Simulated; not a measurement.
## GeSe (Pnma), random displacements

Level of theory: DFT LDA, scalar-relativistic, plane waves, PAW. Settings: plane waves to 420 eV, k-mesh 4×8×6 (Γ-centred), Gaussian smearing 0.05 eV. No spin polarisation. Energies are free energies at this smearing, counted from the undisturbed cell; pressure is positive in compression.

Reference structure (as given, not relaxed at this level):

```
Ge Se
1.0
    10.83300    0.00000    0.00000
     0.00000    3.83550    0.00000
     0.00000    0.00000    4.39540
Ge Se
4 4
Direct
  0.37899 0.75000 0.61130
  0.12101 0.25000 0.11130
  0.87899 0.75000 0.88870
  0.62101 0.25000 0.38870
  0.14650 0.75000 0.49760
  0.35350 0.25000 0.99760
  0.64650 0.75000 0.00240
  0.85350 0.25000 0.50240
```

The cell holds layers and no dispersion correction was added, so their binding is poorly described.

The atoms are displaced (Å, in the unstrained cell):

```
atom ux uy uz
 Ge1   0.034  -0.016  -0.071
 Ge2  -0.274  -0.135   0.087
 Ge3  -0.102  -0.011  -0.153
 Ge4   0.015   0.050   0.053
 Se5   0.144   0.157   0.019
 Se6   0.080  -0.071   0.047
 Se7   0.077   0.074   0.012
 Se8   0.027  -0.047   0.006
```

Strain (Voigt, engineering shear): (-0.0017, 0.0085, 0.0004, 0.0156, -0.0259, 0.0201).

Problem. What are the energy change, the stress and the forces?

Solution. ΔE = 84.4 meV/atom; stress (xx, yy, zz, yz, xz, xy; compression positive) (-0.61, -1.74, -2.19, -2.04, 1.33, -0.50) GPa; gap on the mesh 0.63 eV.
```csv
atom,Fx (eV/Å),Fy,Fz
Ge1,0.49,-0.03,0.68
Ge2,0.67,0.79,-0.50
Ge3,0.97,-0.30,1.16
Ge4,-0.17,0.03,-0.51
Se5,-0.87,-1.09,0.46
Se6,-0.37,0.25,-0.61
Se7,-0.74,-0.13,0.10
Se8,0.01,0.47,-0.78
```

Cost: 1 run of about 1.4 core-minutes, on Intel Xeon Platinum 8488C (Sapphire Rapids) (shared hosts).